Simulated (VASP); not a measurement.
## In3Pd2: band structure with PBE+ULG

In3Pd2:

```
In Pd
1.0
     4.56122    0.00000    0.00000
    -2.28061    3.95013    0.00000
     0.00000    0.00000    5.56368
In Pd
3 2
Direct
  0.66667 0.33333 0.35512
  0.33333 0.66667 0.64488
  0.00000 0.00000 0.00000
  0.66667 0.33333 0.84998
  0.33333 0.66667 0.15002
```

The cell comes from a database or a generator and needn't be the stable form of this composition.

| Item | Value |
| --- | --- |
| Program | VASP 6.6.1 |
| Task | band structure |
| Functional | PBE |
| Dispersion | ULG |
| Potentials or basis | VASP PAW PBE potentials, release 64 (In_d, Pd) |
| Cutoff | 520 eV |
| k mesh | 5 × 5 × 4 |
| Occupations | methfessel-paxton, width 0.2 eV |
| Spin | non-collinear spin, zero start |
| Starting moments | [[0.0, 0.0, 0.0], [0.0, 0.0, 0.0], [0.0, 0.0, 0.0], [0.0, 0.0, 0.0], [0.0, 0.0, 0.0]] μB |
| Further INCAR settings | ALGO = Normal; EDIFF = 1e-06; NBANDS = 74 |

```yaml
Band_gap_along_the_path: none (metal or under the smearing width)
Net_moment: 0.00 μB per cell
Dispersion_energy_per_atom: -0.265 eV
```

Levels at the corners of the path, in eV from the Fermi level:
```
point  band 56  band 57  band 58  band 59  band 60  band 61  band 62  band 63  band 64  band 65
    Γ    -1.60     1.50     1.50     1.50     1.50     2.30     2.30     2.44     2.44     3.28
    M    -1.92    -1.82    -1.82    -1.17    -1.17     0.73     0.73     0.90     0.90     3.04
    M    -1.92    -1.82    -1.82    -1.17    -1.17     0.73     0.73     0.90     0.90     3.04
    K    -2.78    -0.76    -0.76    -0.76    -0.76     0.91     0.91     1.71     1.71     1.71
    K    -2.78    -0.76    -0.76    -0.76    -0.76     0.91     0.91     1.71     1.71     1.71
    Γ    -1.60     1.50     1.50     1.50     1.50     2.30     2.30     2.44     2.44     3.28
    Γ    -1.60     1.50     1.50     1.50     1.50     2.30     2.30     2.44     2.44     3.28
    A     0.51     2.45     2.45     2.45     2.45     2.77     2.77     3.60     3.60     3.89
    A     0.51     2.45     2.45     2.45     2.45     2.77     2.77     3.60     3.60     3.89
    L    -2.43    -1.78    -1.78    -0.10    -0.10     1.36     1.36     1.47     1.47     2.44
    L    -2.43    -1.78    -1.78    -0.10    -0.10     1.36     1.36     1.47     1.47     2.44
    H    -2.28    -2.05    -2.05    -2.05    -2.05    -0.52    -0.52     5.35     5.35     5.71
    H    -2.28    -2.05    -2.05    -2.05    -2.05    -0.52    -0.52     5.35     5.35     5.71
    A     0.51     2.45     2.45     2.45     2.45     2.77     2.77     3.60     3.60     3.89
    L    -2.43    -1.78    -1.78    -0.10    -0.10     1.36     1.36     1.47     1.47     2.44
    M    -1.92    -1.82    -1.82    -1.17    -1.17     0.73     0.73     0.90     0.90     3.04
    K    -2.78    -0.76    -0.76    -0.76    -0.76     0.91     0.91     1.71     1.71     1.71
    H    -2.28    -2.05    -2.05    -2.05    -2.05    -0.52    -0.52     5.35     5.35     5.71
```

Moments on the atoms (μB; x, y, z):
```
In  0.00 0.00 0.00
In  0.00 0.00 0.00
In  0.00 0.00 0.00
Pd  0.00 0.00 0.00
Pd  0.00 0.00 0.00
```

Run time: 23 min on 1 thread of Intel(R) Xeon(R) Platinum 8488C (Sapphire Rapids), on a shared host, peak memory 1.3 GiB.

Caveat: the log is that of the step along the path at fixed density, whose energy, stress, charges and moments have no meaning; atom-pairwise D2, TS and ULG terms overbind metals; spin-orbit coupling is left out, which moves the levels of the heavy elements.
